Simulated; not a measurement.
Input and command of a calculation (plane waves; scalar-relativistic PAW potentials unless the input names others):

```yaml
crystal:
  lattice:
    - [4.3330619496, 0.0, 0.0]
    - [0.0, 4.3330619496, 0.0]
    - [0.0, 0.0, 2.751891716]
  atoms:
    - { symbol: Mo, position: [0.5, 0.5, 0.0] }
    - { symbol: Mo, position: [0.0, 0.0, 0.0] }
    - { symbol: "N", position: [0.8879039728, 0.3879039728, 0.5] }
    - { symbol: "N", position: [0.1120960272, 0.6120960272, 0.5] }
    - { symbol: "N", position: [0.3879039728, 0.1120960272, 0.5] }
    - { symbol: "N", position: [0.6120960272, 0.8879039728, 0.5] }
basis:
  ecutwfc: 420
kpoints:
  mp_grid: { grid: [8, 8, 12] }
hamiltonian:
  xc: pbe
scf:
  occupations: { method: gaussian, width: 0.15 }
  mixing: { algorithm: anderson, beta: 0.005, ndim: 1 }
  max_iter: 50
output:
  forces: true
  eigenvalues: true
  stress: true
```

```bash
dft run input.yaml --threads 2 --pin off --max-ram 5120MiB --backend cpu --events-out ev --progress --plain --runs-dir out
```

Abridged log:
```
Pseudopotentials: kind: paw
Pseudopotential: Mo, paw, valence charge 14, recommended cutoff 420 eV (normal)
Pseudopotential: N, paw, valence charge 5, recommended cutoff 420 eV (normal)
Functional definition: PBE
Crystal: 6 atoms, lattice volume = 51.668 Å³
Basis set: ecut = 420 eV, 1009 PW (Γ), exchange–correlation on 60×60×40 points (8 copies of the dense FFT grid, shifted against one another)
Bands: 30, of which v1, the nominal top of the filled ones, is band 24 counted from 1 (23 counted from 0)
Symmetry: 16 space group operations
Space group: P4/mbm (ITA 127), of the structure as read, at distance tolerance 3.7e-5 Å
k-points: 105 of 768
Initial density: superposition of atomic densities (neutral atoms: chi_scale 0, normalization atom), corrected by the library's trained network
Initial wavefunctions: pseudopotential atomic-orbital guess
Functional: x = pbe(κ = 0.804, μ = 0.21951497), c = pbe(β = 0.06672455)
SCF iter   1: F=—  HF=-11447.444099 eV  |F-HF|=—  |Δ(HF+E_count)|=         —  Δρ=1.84e-2  dr2=2.03e-1  ethr=1.77e-3  ⟨swp⟩=5.0  Hψ=12977  notcnv=0
SCF iter   2: F=—  HF=-11447.443540 eV  |F-HF|=—  |Δ(HF+E_count)|=   5.58e-4  Δρ=1.83e-2  dr2=2.01e-1  ethr=4.23e-4  ⟨swp⟩=1.0  Hψ=3990  notcnv=0
SCF iter   3: F=—  HF=-11447.442821 eV  |F-HF|=—  |Δ(HF+E_count)|=   7.20e-4  Δρ=1.81e-2  dr2=1.96e-1  ethr=4.19e-4  ⟨swp⟩=1.0  Hψ=3033  notcnv=0
SCF iter   4: F=—  HF=-11447.442108 eV  |F-HF|=—  |Δ(HF+E_count)|=   7.12e-4  Δρ=1.79e-2  dr2=1.92e-1  ethr=4.09e-4  ⟨swp⟩=1.0  Hψ=3033  notcnv=0
SCF iter   5: F=—  HF=-11447.441414 eV  |F-HF|=—  |Δ(HF+E_count)|=   6.94e-4  Δρ=1.78e-2  dr2=1.88e-1  ethr=4.01e-4  ⟨swp⟩=1.0  Hψ=3033  notcnv=0
SCF iter   6: F=—  HF=-11447.440736 eV  |F-HF|=—  |Δ(HF+E_count)|=   6.79e-4  Δρ=1.76e-2  dr2=1.84e-1  ethr=3.92e-4  ⟨swp⟩=1.0  Hψ=3033  notcnv=0
SCF iter   7: F=—  HF=-11447.440073 eV  |F-HF|=—  |Δ(HF+E_count)|=   6.63e-4  Δρ=1.74e-2  dr2=1.81e-1  ethr=3.84e-4  ⟨swp⟩=1.0  Hψ=3033  notcnv=0
SCF iter   8: F=—  HF=-11447.439424 eV  |F-HF|=—  |Δ(HF+E_count)|=   6.49e-4  Δρ=1.72e-2  dr2=1.77e-1  ethr=3.76e-4  ⟨swp⟩=1.0  Hψ=3033  notcnv=0
   ...
SCF iter  29: F=—  HF=-11447.428680 eV  |F-HF|=—  |Δ(HF+E_count)|=   4.05e-4  Δρ=1.42e-2  dr2=1.14e-1  ethr=2.42e-4  ⟨swp⟩=1.0  Hψ=3033  notcnv=0
SCF iter  30: F=—  HF=-11447.428284 eV  |F-HF|=—  |Δ(HF+E_count)|=   3.97e-4  Δρ=1.41e-2  dr2=1.12e-1  ethr=2.37e-4  ⟨swp⟩=1.0  Hψ=3033  notcnv=0
SCF iter  31: F=—  HF=-11447.428037 eV  |F-HF|=—  |Δ(HF+E_count)|=   2.46e-4  Δρ=1.39e-2  dr2=1.09e-1  ethr=2.08e-6  ⟨swp⟩=3.7  Hψ=8015  notcnv=0
Mixer restart at iter 31: flushing history
iteration 31: the SCF's residuals had fallen too slowly under its mixing. It goes on by minimising its free energy, and can end on another state than longer mixing would; under `scf.algorithm: density_mixing` no SCF does so, but by `scf.convergence.dm_fallback`
SCF iter  32: F=—  HF=-11447.414035 eV  |F-HF|=—  |Δ(HF+E_count)|=   1.40e-2  Δρ=5.36e-3  dr2=1.58e-2  ethr=2.08e-6  ⟨swp⟩=4.8  Hψ=26351  notcnv=0
SCF iter  33: F=—  HF=-11447.411058 eV  |F-HF|=—  |Δ(HF+E_count)|=   2.98e-3  Δρ=6.19e-4  dr2=1.77e-4  ethr=2.08e-6  ⟨swp⟩=4.4  Hψ=14742  notcnv=0
SCF iter  34: F=—  HF=-11447.411021 eV  |F-HF|=—  |Δ(HF+E_count)|=   3.71e-5  Δρ=5.19e-5  dr2=1.05e-6  ethr=3.69e-7  ⟨swp⟩=2.7  Hψ=8738  notcnv=0
SCF iter  35: F=-11447.411021 eV  HF=-11447.411021 eV  |F-HF|=3.99e-9  |Δ(HF+E_count)|=   4.04e-7  Δρ=4.31e-6  dr2=5.94e-9  ethr=2.08e-10  ⟨swp⟩=4.1  Hψ=12760  notcnv=0
SCF iter  36: F=-11447.411021 eV  HF=-11447.411021 eV  |F-HF|=3.99e-9  |Δ(HF+E_count)|=  7.28e-12  Δρ=4.31e-6  dr2=5.94e-9  ethr=1.24e-11  ⟨swp⟩=2.0  Hψ=12352  notcnv=0
SCF 1 converged in 36 iterations: F = -11447.411021 eV  dr2 = 5.94e-9
SCF converged after 36 iterations
Free energy (F): -11447.411021 eV
Harris-Foulkes:  -11447.411021 eV  (|F-HF|=3.99e-9)
Internal energy: -11447.393542 eV  (E = F + TS)
E sigma→0 (E₀):  -11447.402281 eV
Entropy (-TS):   -0.017478 eV (-2.913 meV/atom)
Fermi energy:    19.090237 eV
--- Forces (eV/Å), atoms counted from 1 ---
  atom   1  Mo     0.00000000     0.00000000     0.00000000
  atom   2  Mo     0.00000000     0.00000000     0.00000000
  atom   3  N     -0.00207028    -0.00207028     0.00000000
  atom   4  N      0.00207028     0.00207028     0.00000000
  atom   5  N     -0.00207028     0.00207028     0.00000000
  atom   6  N      0.00207028    -0.00207028     0.00000000
--- Stress (GPa, compression-positive) ---
        0.075307       0.000000       0.000000
        0.000000       0.075307       0.000000
        0.000000       0.000000      -0.067293
  P = ⅓ Tr σ = 0.0278 GPa (0.278 kbar)
```

One setting here is unusual or wrong in general: mixing far too weak (scf.mixing: not typed → {"algorithm": "anderson", "beta": 0.005, "ndim": 1}). For this cell it did little harm to the result: the run converged in 36 SCF iterations (reference: 7) with an energy at zero smearing within 0.01 meV/atom of the reference's, pressure 0.03 GPa, largest force 0.003 eV/Å, no gap on the mesh. A reference run from the same start on usual settings converged with pressure 0.03 GPa, largest force 0.003 eV/Å, no gap on the mesh.

The run took 26 s on 2 threads of Arm Neoverse V2 (shared host), peak memory 0.62 GiB.